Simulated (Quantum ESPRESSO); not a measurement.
A run of Quantum ESPRESSO 7.5 is set up as follows.

Contents of pw.in:

```
&CONTROL
  calculation = 'scf'
  prefix = 'pwscf'
  outdir = './tmp'
  pseudo_dir = './pseudo'
  tprnfor = .true.
  tstress = .true.
  disk_io = 'low'
/
&SYSTEM
  ibrav = 0
  nat = 4
  ntyp = 2
  ecutwfc = 45
  ecutrho = 360
  nbnd = 35
  occupations = 'smearing'
  smearing = 'mp'
  degauss = 0.00999582
/
&ELECTRONS
  conv_thr = 8d-10
  electron_maxstep = 120
  mixing_beta = 0.3
/
ATOMIC_SPECIES
Au   196.9666 au_pbesol_v1.uspp.F.UPF
Ti    47.8670 ti_pbesol_v1.4.uspp.F.UPF
CELL_PARAMETERS angstrom
   4.6150713700    0.0000000000    0.0000000000
   0.0000000000    2.9551944000    0.0000000000
   0.0000000000    0.0000000000    4.9475130000
ATOMIC_POSITIONS crystal
Au     0.7500000000    0.5000000000    0.6758895200
Au     0.2500000000    0.5000000000    0.3241104800
Ti     0.7500000000    0.0000000000    0.1798094900
Ti     0.2500000000    0.0000000000    0.8201905100
K_POINTS automatic
4 8 4 0 0 0
HUBBARD {ortho-atomic}
U Au-5d 0.0001
U Ti-3d 0.0001
```

The input scf2.in:

```
&CONTROL
  calculation = 'scf'
  prefix = 'pwscf'
  outdir = './tmp'
  pseudo_dir = './pseudo'
  tprnfor = .true.
  tstress = .true.
  disk_io = 'low'
/
&SYSTEM
  ibrav = 0
  nat = 4
  ntyp = 2
  ecutwfc = 45
  ecutrho = 360
  nbnd = 35
  occupations = 'smearing'
  smearing = 'mp'
  degauss = 0.00999582
/
&ELECTRONS
  conv_thr = 1d-13
  electron_maxstep = 120
  mixing_beta = 0.3
  startingpot = 'file'
  startingwfc = 'file'
/
ATOMIC_SPECIES
Au   196.9666 au_pbesol_v1.uspp.F.UPF
Ti    47.8670 ti_pbesol_v1.4.uspp.F.UPF
CELL_PARAMETERS angstrom
   4.6150713700    0.0000000000    0.0000000000
   0.0000000000    2.9551944000    0.0000000000
   0.0000000000    0.0000000000    4.9475130000
ATOMIC_POSITIONS crystal
Au     0.7500000000    0.5000000000    0.6758895200
Au     0.2500000000    0.5000000000    0.3241104800
Ti     0.7500000000    0.0000000000    0.1798094900
Ti     0.2500000000    0.0000000000    0.8201905100
K_POINTS automatic
4 8 4 0 0 0
HUBBARD {ortho-atomic}
U Au-5d 0.0001
U Ti-3d 0.0001
```

File hp.in:

```
&INPUTHP
  prefix = 'pwscf'
  outdir = './tmp'
  nq1 = 1
  nq2 = 1
  nq3 = 1
  conv_thr_chi = 1d-06
  niter_max = 80
  iverbosity = 1
  alpha_mix(1) = 0.15
/
```

Potentials or basis: GBRV 1.5 PBEsol.

Command:

```sh
$ OMP_NUM_THREADS=1 pw.x -in pw.in > pw.out
$ OMP_NUM_THREADS=1 pw.x -in scf2.in > scf2.out
$ OMP_NUM_THREADS=1 hp.x -in hp.in > hp.out
```

Q: Predict the Hubbard U from linear response.

A: 5.39, 5.39, 4.59, 4.59 eV.

Q: Estimate the band gap on the k mesh.

A: None (metal or under the smearing width).

Q: Estimate the pressure.

A: -6.4 GPa.

Q: Predict the largest force.

A: 0.348 eV/Å.

Stress tensor (GPa, compression positive):
```
-4.65  0.00  0.00
 0.00 -9.73  0.00
 0.00  0.00 -4.77
```

Caveat: the k mesh is coarse; the computed U isn't converged in cell size; U without spin polarisation on a metal has little footing; the U is typed as a test and isn't derived for this compound. Spin-orbit coupling is left out, which matters for the levels of Au.

The Quantum ESPRESSO run behind this (4 atoms in its input) took 17 min of wall time on one thread of Arm Neoverse V1. The host was shared with other jobs, which can slow a run.
